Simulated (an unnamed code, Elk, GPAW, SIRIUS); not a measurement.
## Fitting the PBEsol energy curve of HfN

```cif
data_structure
_symmetry_space_group_name_H-M 'F-43m'
_symmetry_Int_Tables_number 216
_cell_length_a 4.9096
_cell_length_b 4.9096
_cell_length_c 4.9096
_cell_angle_alpha 90.000
_cell_angle_beta 90.000
_cell_angle_gamma 90.000
_cell_volume 118.35
loop_
_atom_site_label
_atom_site_type_symbol
_atom_site_symmetry_multiplicity
_atom_site_Wyckoff_symbol
_atom_site_fract_x
_atom_site_fract_y
_atom_site_fract_z
_atom_site_occupancy
Hf1 Hf 4 a 0.00000 0.00000 0.00000 1
N1 N 4 d 0.25000 0.25000 0.75000 1
```

The cell comes from a database or a generator and needn't be the stable form of this composition.

The cell was scaled at fixed shape and fractions and run with Elk, all-electron APW+lo, large basis; PBEsol, k mesh 9 × 9 × 9 on the cell of 2 atoms, fermi-dirac occupations of 0.05 eV, no spin polarisation, no spin-orbit coupling. Energies are those that the program minimises, any entropy of the smearing included. For a metal such a mesh isn't converged to the digits shown.

```tsv
V (Å³/atom)	energy over the lowest row (meV/atom)
13.9055	11.37
14.2014	?
14.4973	0.00
14.7931	5.85
15.0890	18.33
15.3849	36.84
15.6807	60.80
```

Fit the third-order Birch-Murnaghan form, give V0, B0 and B′, and predict the energy left open.

With y = (V0/V)^(2/3), E = E0 + (9 V0 B0/16) [(y - 1)³ B′ + (y - 1)² (6 - 4y)]. Least squares through the rows shown give V0 = 14.4085 Å³/atom, E0 = -0.33 meV, B0 = 201.1 GPa (1 eV/Å³ = 160.218 GPa) and B′ = 4.04, with a largest miss of 0.02 meV. At V = 14.2014 the form with these constants gives 1.58 meV; the run gave 1.57 meV an atom. Other set-ups at this level, from all their volumes (Å³/atom, GPa): GPAW, PAW data sets generated for this functional: V0 14.513, B0 204.2; the unnamed code, all-electron LAPW, scalar-relativistic: V0 14.409, B0 201.2; SIRIUS, PseudoDojo 0.4.1 PBEsol standard (scalar relativistic): V0 14.367, B0 204.2.

Wall time of the runs with 2 atoms in the input: PBEsol equation of state in the unnamed code, 2.3 min on one thread. They ran on various Arm Neoverse and Intel Xeon processors. The times give a sense of scale. The hosts were shared, and the unnamed code was a development build.
